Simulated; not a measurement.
# Al$_{2}$O$_{3}$ (R-3), random displacements

Method: DFT LDA, scalar-relativistic, plane waves, PAW. The runs took a 420 eV cutoff, a Γ-centred 6×6×6 mesh and Gaussian smearing (0.05 eV). No spin polarisation. Energies are free energies at this smearing, counted from the undisturbed cell; pressure is positive in compression.

The undisturbed cell (relaxed at this level; this form isn't the usual structure):

```
Al O
1.0
     2.38566    1.37736    4.43090
    -2.38566    1.37736    4.43090
     0.00000   -2.75473    4.43090
Al O
4 6
Direct
  0.00000 0.00000 0.00000
  0.50000 0.50000 0.50000
  0.69367 0.69367 0.69367
  0.30633 0.30633 0.30633
  0.39552 0.10868 0.72085
  0.89132 0.27915 0.60448
  0.27915 0.60448 0.89132
  0.72085 0.39552 0.10868
  0.10868 0.72085 0.39552
  0.60448 0.89132 0.27915
```

The atoms are displaced (Å, in the unstrained cell):

```csv
atom,ux,uy,uz
Al1,-0.046,-0.007,-0.011
Al2,-0.103,0.004,-0.014
Al3,0.029,0.073,-0.044
Al4,-0.006,-0.069,-0.007
O5,0.043,0.033,-0.008
O6,0.080,-0.111,0.001
O7,0.027,-0.033,-0.044
O8,-0.003,0.001,0.049
O9,0.015,0.011,-0.017
O10,-0.037,0.099,0.096
```

Strain (Voigt, engineering shear): (-0.0007, 0.0329, 0.0805, 0.0305, 0.0488, -0.0558).

Task: What are the energy change, the stress and the forces?

Result: ΔE = 180.1 meV/atom; stress (xx, yy, zz, yz, xz, xy; compression positive) (-4.39, -17.20, -26.63, -2.16, -3.10, 10.53) GPa; gap on the mesh 4.24 eV.
```tsv
atom	Fx (eV/Å)	Fy	Fz
Al1	0.82	0.48	0.75
Al2	0.95	-0.33	-0.73
Al3	-0.37	-1.68	0.51
Al4	-0.78	1.02	0.89
O5	-0.78	-0.48	-0.74
O6	-0.79	2.34	1.02
O7	-0.22	0.31	1.23
O8	-0.39	0.73	-0.84
O9	-0.16	-0.60	-0.99
O10	1.73	-1.78	-1.10
```

Cost: 1 run of about 0.68 core-minutes, on AMD EPYC 7R43 (Zen 3) (shared hosts).